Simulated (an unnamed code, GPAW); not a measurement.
# BaO with GLLB-SC from a Python script

These are simulated results from GPAW 26.7.0, not measurements. The cell began as a database structure and was relaxed with r2SCAN in plane waves (unnamed code). All runs are without spin polarisation.

Space group P6_3/mmc (No. 194), hexagonal; conventional cell a = 4.539 Å, c = 5.577 Å, 24.87 Å³ an atom. Ba is surrounded by 5 O at 2.62–2.79 Å; O is surrounded by 5 Ba at 2.62–2.79 Å.

GLLB-SC is a model potential. Its fundamental gap is the Kohn-Sham gap plus a derivative discontinuity, which the script evaluates at the band edges among the listed k points. Its total energy isn't variational and serves nothing here.

Input script:

```python
import json
from ase import Atoms
from gpaw import GPAW, PW, FermiDirac

atoms = Atoms(['Ba', 'Ba', 'O', 'O'],
              cell=[[4.538702, -0.0, 0.0], [-2.269351, 3.930631, -0.0], [0.0, 0.0, 5.577076]],
              scaled_positions=[[0.666667, 0.333333, 0.437553], [0.333333, 0.666667, 0.937553], [0.666667, 0.333333, 0.937447], [0.333333, 0.666667, 0.437447]],
              pbc=True)
calc = GPAW(mode=PW(400), xc='GLLBSC', kpts={'size': (6, 6, 4), 'gamma': True},
            occupations=FermiDirac(0.02), maxiter=100, legacy_gpaw=True, txt='gpaw.txt')
atoms.calc = calc
res = {'energy': atoms.get_potential_energy(force_consistent=True)}
res['electrons'] = calc.get_number_of_electrons()
res['k'] = calc.get_ibz_k_points().tolist()
res['levels'] = [calc.get_eigenvalues(kpt=i).tolist() for i in range(len(res['k']))]
points = [[0.0, 0.0, 0.0], [0.5, 0.0, 0.0], [0.333333, 0.333333, 0.0], [0.0, 0.0, 0.5], [0.5, 0.0, 0.5], [0.333333, 0.333333, 0.5]]
bands = calc.fixed_density(kpts=points, symmetry='off', nbands=round(res['electrons']) // 2 + 6, convergence={'bands': -2}, txt='bands.txt')
res['points'] = [bands.get_eigenvalues(kpt=i).tolist() for i in range(len(points))]
homo, lumo = bands.get_homo_lumo()
potential = calc.hamiltonian.xc.response.calculate_discontinuity_potential(homo, lumo)
res['discontinuity'] = bands.hamiltonian.xc.response.calculate_discontinuity(potential)
json.dump(res, open('results.json', 'w'))
print('free energy (eV):', round(res['energy'], 5))
```

Command: `python run.py`.

The log gpaw.txt, trimmed of paths, versions and times, then the last line on the terminal. An iter line gives the energy in eV and the logarithms of the changes of orbitals (plane waves alone) and density (c: converged):

```
___ ___ ___ _ _ _
 |   |   |_  | | | |

 | | | | | . | | | |

 |__ |  _|___|_____|  26.7.0
 |___|_|

Input parameters:
  kpts: {gamma: True,
         size: (6, 6, 4)}
  maxiter: 100
  mode: {ecut: 400.0,
         name: pw}
  occupations: {fixmagmom: False,
                name: fermi-dirac,
                width: 0.02}
  xc: GLLBSC

System changes: positions, numbers, cell, pbc, initial_charges, initial_magmoms

Initialize ...

species:
  Ba:
    name:    Barium
    Z:       56.0
    valence: 10
    core:    46
    charge:  0.0  # [|e|]
    compensation charges:
      type: gauss
      rc: 0.37  # [Å]
      lmax: 2
    cutoffs:
      filter: 2.06  # [Å]
      core: 2.33  # [Å]
    projectors
    | kind |    occ | energy [eV] | rcut [Å] |

    |------|--------|-------------|----------|

    |   5s |  2.000 |     -33.195 |    1.164 |

    |   6s |  2.000 |      -4.543 |    1.164 |

    |   5p |  6.000 |     -18.426 |    1.164 |

    |    p |        |       0.000 |    1.164 |

    |    d |        |       0.000 |    1.164 |

    |    d |        |      27.211 |    1.164 |

    Using partial waves for Ba as LCAO basis

  O:
    name:    Oxygen
    Z:       8.0
    valence: 6
    core:    2
    charge:  0.0  # [|e|]
    compensation charges:
      type: gauss
      rc: 0.21  # [Å]
      lmax: 2
    cutoffs:
      filter: 1.17  # [Å]
      core: 0.83  # [Å]
    projectors
    | kind |    occ | energy [eV] | rcut [Å] |

    |------|--------|-------------|----------|

    |   2s |  2.000 |     -28.986 |    0.688 |

    |   2p |  4.000 |     -13.358 |    0.598 |

    |    s |        |      -1.774 |    0.688 |

    |    p |        |      13.853 |    0.598 |

    |    d |        |       0.000 |    0.619 |

    Using partial waves for O as LCAO basis

Reference energy: -446448.688171  # eV

Spin-paired calculation

Convergence criteria:
 Maximum [total energy] change in last 3 cyles: 0.0005 eV / valence electron
 Maximum integral of absolute [dens]ity change: 0.0001 electrons / valence electron
 Maximum integral of absolute [eigenst]ate change: 4e-08 eV^2 / valence electron
 Maximum number of scf [iter]ations: 100
 (Square brackets indicate name in SCF output, whereas a 'c' in
 the SCF output indicates the quantity has converged.)

Symmetries present (total): 1

  ( 1  0  0)
  ( 0  1  0)
  ( 0  0  1)

144 k-points: 6 x 6 x 4 Monkhorst-Pack grid + [1/12,1/12,1/8]
76 k-points in the irreducible part of the Brillouin zone
       k-points in crystal coordinates                weights
   0:     0.00000000    0.00000000    0.00000000          1/144
   1:     0.00000000    0.00000000    0.25000000          2/144
   2:     0.00000000    0.00000000    0.50000000          1/144
   3:     0.00000000    0.16666667   -0.25000000          2/144
   4:     0.00000000    0.16666667    0.00000000          2/144
   5:     0.00000000    0.16666667    0.25000000          2/144
   6:     0.00000000    0.16666667    0.50000000          2/144
   7:     0.00000000    0.33333333   -0.25000000          2/144
   8:     0.00000000    0.33333333    0.00000000          2/144
   9:     0.00000000    0.33333333    0.25000000          2/144
          ...
  75:     0.50000000    0.50000000    0.50000000          1/144

Wave functions: Plane wave expansion
  Cutoff energy: 400.000 eV
  Number of coefficients (min, max): 1784, 1842
  Pulay-stress correction: 0.000000 eV/Ang^3 (de/decut=0.000000)
  Using FFTW library
  ScaLapack parameters: grid=1x1, blocksize=None
  Wavefunction extrapolation:
    Improved wavefunction reuse through dual PAW basis

Occupation numbers: Fermi-Dirac:
  width: 0.0200  # eV

Eigensolver
   Davidson(niter=2)

Densities:
  Coarse grid: 21*21*27 grid
  Fine grid: 42*42*54 grid
  Total Charge: 0.000000

Density mixing:
  Method: separate
  Backend: msr1
  Linear mixing parameter: 0.05
  old densities: 10
  Width of damping distribution: 1.1
  Damping of long wavelength oscillations: 20

Hamiltonian:
  XC and Coulomb potentials evaluated on a 42*42*54 grid
  Using the GLLBSC Exchange-Correlation functional
  External potential:
    NoExternalPotential

XC parameters: GLLBSC functional being used consists of
  -----------------------------------------------------------------------
  | Weight | Module     | Description                                   |

  -----------------------------------------------------------------------
  |  1.000 | SCREENING  | GGA_X_PBE_SOL with 2 nearest neighbor stencil |

  |  1.000 | RESPONSE   | eps=0.0500 eV                                 |

  |  1.000 | XC         | GGA_C_PBE_SOL with 2 nearest neighbor stencil |

  -----------------------------------------------------------------------

Total number of cores used: 1

Number of atoms: 4
Number of atomic orbitals: 18
Number of bands in calculation: 18
Number of valence electrons: 32
Bands to converge: occupied

... initialized

Initializing position-dependent things.

Density initialized from atomic densities
Creating initial wave functions:
  18 bands from LCAO basis set
Positions:
   0 Ba     2.269353    1.310209    2.440266    ( 0.0000,  0.0000,  0.0000)
   1 Ba    -0.000002    2.620422    5.228804    ( 0.0000,  0.0000,  0.0000)
   2 O      2.269353    1.310209    5.228213    ( 0.0000,  0.0000,  0.0000)
   3 O     -0.000002    2.620422    2.439675    ( 0.0000,  0.0000,  0.0000)

Unit cell:
           periodic     x           y           z      points  spacing
  1. axis:    yes    4.538702   -0.000000    0.000000    21     0.1872
  2. axis:    yes   -2.269351    3.930631   -0.000000    21     0.1872
  3. axis:    yes    0.000000    0.000000    5.577076    27     0.2066

  Lengths:   4.538702   4.538702   5.577076
  Angles:   90.000000  90.000000 120.000001

Effective grid spacing dv^(1/3) = 0.2029

iter:   1   -33.337425
iter:   2   -28.889498   -0.64  -0.81
iter:   3   -22.094904   -0.54  -0.86
iter:   4   -21.044829   -0.77  -1.16
iter:   5   -22.197958   -1.16  -1.29
iter:   6   -20.452344   -1.29  -1.43
iter:   7   -20.353649   -1.91  -2.28
iter:   8   -20.656714   -2.69  -2.20
iter:   9   -20.581758   -3.59  -2.56
iter:  10   -20.547321   -3.71  -2.89
iter:  11   -20.574073   -4.70  -3.12
iter:  12   -20.573500   -5.25  -3.73
iter:  13   -20.577698c  -5.60  -3.64
iter:  14   -20.580621c  -5.85  -3.93
iter:  15   -20.579464c  -6.60  -4.41c
iter:  16   -20.579100c  -6.98  -4.62c
iter:  17   -20.578484c  -7.13  -4.97c
iter:  18   -20.579126c  -7.63c -4.89c

Converged after 18 iterations.

Energy contributions relative to reference atoms: (reference = -446448.688171)

Kinetic:         +3.017657
Potential:      +10.187790
External:        +0.000000
XC:             -32.792553
Entropy (-ST):   -0.000000
Local:           -0.992020
SIC:             +0.000000
--------------------------
Free energy:    -20.579126
Extrapolated:   -20.579126

GLLBSC response reference energy: 4.00728 eV (from HOMO)

Showing only first 2 kpts
 Kpt  Band  Eigenvalues  Occupancy
  0    14      3.42394    2.00000
  0    15      3.97833    2.00000
  0    16      7.65066    0.00000
  0    17     10.69034    0.00000

  1    14      2.93490    2.00000
  1    15      3.42412    2.00000
  1    16      8.10270    0.00000
  1    17     10.16248    0.00000

Fermi level: 5.34852

Gap: 3.644 eV
Transition (v -> c):
  (s=0, k=55, n=15, [0.33, 0.33, 0.00]) -> (s=0, k=0, n=16, [0.00, 0.00, 0.00])
Direct/indirect transitions are different
Direct gap: 3.672 eV
Transition at: (s=0, k=0, n=15, [0.00, 0.00, 0.00])

free energy (eV): -20.57913
```

The gap in the log is over the mesh alone; results.json adds the listed points. GLLB-SC gives a gap of 5.18 eV (3.644 eV Kohn-Sham over the listed points plus 1.534 eV discontinuity). On the same cell, plane-wave PBE (unnamed code, 6×6×6 k points and the special points) gives a gap of 2.28 eV and r2SCAN a gap of 2.53 eV; on shared hosts these took about 8.5 and 22 core-seconds on the 4-atom cell. Spin-orbit coupling, left out in all these runs, can cut or reorder the gap by tenths of an eV, up to about 1 eV with Pb or Bi.

The runs are scalar-relativistic, without spin-orbit coupling.
